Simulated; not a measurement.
The system is ZrO2.

```
Zr O
1.0
     5.26000    0.00000    0.00000
     0.00000    5.06800    0.00000
     0.00000    0.00000    5.07700
Zr O
4 8
Direct
  0.53000 0.73300 0.25000
  0.47000 0.26700 0.75000
  0.03000 0.26700 0.25000
  0.97000 0.73300 0.75000
  0.72900 0.46300 0.50000
  0.27100 0.53700 0.00000
  0.22900 0.53700 0.50000
  0.77100 0.46300 0.00000
  0.86100 0.93200 0.39400
  0.13900 0.06800 0.89400
  0.36100 0.06800 0.39400
  0.63900 0.93200 0.89400
```

Measurements of this composition are mostly on another form, of space group No. 14.

Base run:

```yaml
Program: an electronic-structure code
Functional: r2SCAN
Potentials_or_basis: all-electron LAPW, scalar-relativistic
Cutoff: 334 eV (chosen from the basis error)
Basis_error_allowed: 0.002 eV/atom
k_mesh: 5 × 5 × 5
Occupations: fermi-dirac, width 0.05 eV
Spin: no spin polarisation
```

Its results: band gap on the k mesh 4.39 eV, indirect (least direct gap 4.59 eV); pressure 2.4 GPa; largest force 0.229 eV/Å.

Task: The run is repeated on the same cell with these changes: functional from r2SCAN to LDA. What comes out?

Result: Band gap on the k mesh 3.78 eV, indirect (least direct gap 3.98 eV); pressure -6.3 GPa; largest force 0.213 eV/Å.

r2SCAN gives the wider gap, since meta-GGAs in the generalised Kohn-Sham scheme recover part of the derivative discontinuity.

Wall time of the runs with 12 atoms in the input: LDA band structure, 67 s; r2SCAN band structure, 74 s. They ran on 8 threads of Intel Xeon at 2.7 GHz. Launch command: `dft run input.yaml --threads 8 --pin off --max-ram 24576MiB --backend cpu --events-out ev --progress --plain --runs-dir out`. Each time covers all that its run computed. The hosts were shared, and the program was a development build.
